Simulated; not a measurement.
# ScF3: convergence with k mesh

Input of the first run (k mesh 2 × 2 × 2); the others differ in this setting and in those tied to it:

Contents of input.yaml:

```yaml
crystal:
  lattice:
    - [4.01245, 0.0, 0.0]
    - [0.0, 4.01245, 0.0]
    - [0.0, 0.0, 4.01245]
  atoms:
    - { symbol: Sc, position: [0.0, 0.0, 0.0] }
    - { symbol: F, position: [0.0, 0.0, 0.5] }
    - { symbol: F, position: [0.0, 0.5, 0.0] }
    - { symbol: F, position: [0.5, 0.0, 0.0] }
hamiltonian:
  xc: pbe
  pseudopotentials: { kind: nc }
kpoints:
  mp_grid: { grid: [2, 2, 2] }
scf:
  occupations: { method: cold, width: 0.1 }
output:
  forces: true
  stress: true
  eigenvalues: true
```

Potentials or basis: PseudoDojo standard (PBE files) with NC.

Launch:

```bash
$ dft run input.yaml --threads 2 --pin off --max-ram 5632MiB --backend cpu --events-out ev --progress --plain --runs-dir out
```

Hardware: 2 threads of Intel(R) Xeon(R) Processor @ 2.50GHz (Skylake/Cascade Lake), with other jobs on the host.

```
      k mesh  energy less the tightest run, at zero smearing (meV/atom)  pressure (GPa)  gap on the mesh (eV)  SCF cycles  CPU time (s)  peak memory (GiB)
   2 × 2 × 2                                                      50.78            4.59                 6.217           8           3.7                0.4
   3 × 3 × 3                                                       3.65            3.80                 6.485           9           3.7                0.4
   4 × 4 × 4                                                       0.35            3.73                 6.348           9           7.1               0.44
   5 × 5 × 5                                                       0.04            3.73                 6.407           9           7.4               0.44
   6 × 6 × 6                                                       0.00            3.73                 6.350           9            13               0.48
   8 × 8 × 8                                                       0.00            3.73                 6.350           9            22               0.53
   9 × 9 × 9                                                       0.00            3.73                 6.368           9            22               0.52
11 × 11 × 11                                                       0.00            3.73                 6.362           9            36               0.59
```

Against the tightest run, the energy stays within 1 meV/atom from 4 × 4 × 4 on; the pressure stays within 0.1 GPa from 3 × 3 × 3 on; the gap on the mesh stays within 0.01 eV from 9 × 9 × 9 on. Meshes of other sizes hit other points, so gaps and Fermi surfaces needn't settle smoothly. The tightest run that finished is the yardstick and may itself not be fully converged.

Caveat, for the tightest run too: odd divisions of the mesh miss points on the zone boundary, where band edges often lie, so the gap on the mesh can be too wide.
